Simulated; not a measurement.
Runs of the program on AlN. It takes space group Fm-3m (No. 225, cubic). The conventional cell has a = 4.069 Å, b = 4.069 Å, c = 4.069 Å, α = 90.00°, β = 90.00°, γ = 90.00°. Al (site symmetry m-3m) is surrounded by 6 N at 2.03 Å. N (site symmetry m-3m) is surrounded by 6 Al at 2.03 Å. Measurements of this composition are mostly on another form, of space group No. 186.

| task | level | potentials or basis | k mesh | cutoff (eV) | basis error allowed | mesh quality | gap on the mesh (eV) | pressure (GPa) | V0 of scaled cells (Å³/atom) | B0 (GPa) |
| --- | --- | --- | --- | --- | --- | --- | --- | --- | --- | --- |
| equation of state | r2SCAN | all-electron LAPW, scalar-relativistic | 11 × 11 × 11 | - | 0.001 eV/atom | not flagged | - | - | 8.23 | (a) |
| single point | HSE06 | all-electron PAW datasets made for the crystal | 6 × 6 × 6 | 430 | - | coarse | 5.84 | -7.5 | - | - |
| band structure | LDA | all-electron LAPW, scalar-relativistic | 11 × 11 × 11 | 322 | 0.001 eV/atom | not flagged | 4.41 | -10.9 | - | - |
| band structure | PBE | all-electron LAPW, scalar-relativistic | 11 × 11 × 11 | 322 | 0.001 eV/atom | not flagged | 4.57 | 0.3 | - | - |
| single point | PBE0 | all-electron PAW datasets made for the crystal | 6 × 6 × 6 | 430 | - | coarse | 6.59 | -7.5 | - | - |
| equation of state | LDA | all-electron LAPW, scalar-relativistic | 11 × 11 × 11 | - | 0.001 eV/atom | not flagged | - | - | 8.07 | 276 |
| band structure | r2SCAN | all-electron LAPW, scalar-relativistic | 11 × 11 × 11 | 322 | 0.001 eV/atom | not flagged | 5.43 | -5.9 | - | - |
| band structure | PBEsol | all-electron LAPW, scalar-relativistic | 11 × 11 × 11 | 322 | 0.001 eV/atom | not flagged | (b) | -4.4 | - | - |
| equation of state | PBEsol | all-electron LAPW, scalar-relativistic | 11 × 11 × 11 | - | 0.001 eV/atom | not flagged | - | - | 8.28 | 261 |
| single point | PBE | all-electron PAW datasets made for the crystal | 6 × 6 × 6 | 340 | - | coarse | 4.44 | 0.3 | - | - |

Alike in all rows: no spin polarisation; cell as given; smearing fermi-dirac 0.05 eV.

**Question.** Estimate the missing entries.

**Answer.** (a) 275; (b) 4.50.

Caveats: some runs use coarse meshes; the mesh misses the band edges, which the band path finds closer together (some runs).

The runs don't all hold the same shells in valence.

Run times: 10 timed runs behind this (inputs of 2 atoms) needed 1.4 to 30 s of wall time each (median 13 s), on one thread of Intel Xeon 6975P-C (Granite Rapids). Among them: PBE single point, 1.4 s; PBE band structure, 3.8 s; r2SCAN band structure, 5.5 s; PBEsol equation of state, 21 s; r2SCAN equation of state, 26 s; HSE06 single point, 30 s. Launch command of the longest: `dft run input.yaml --threads 1 --pin off --max-ram 3072MiB --backend cpu --events-out ev --progress --plain --runs-dir out`. Each time covers all that its run computed. The hosts were shared, and the program was a development build.
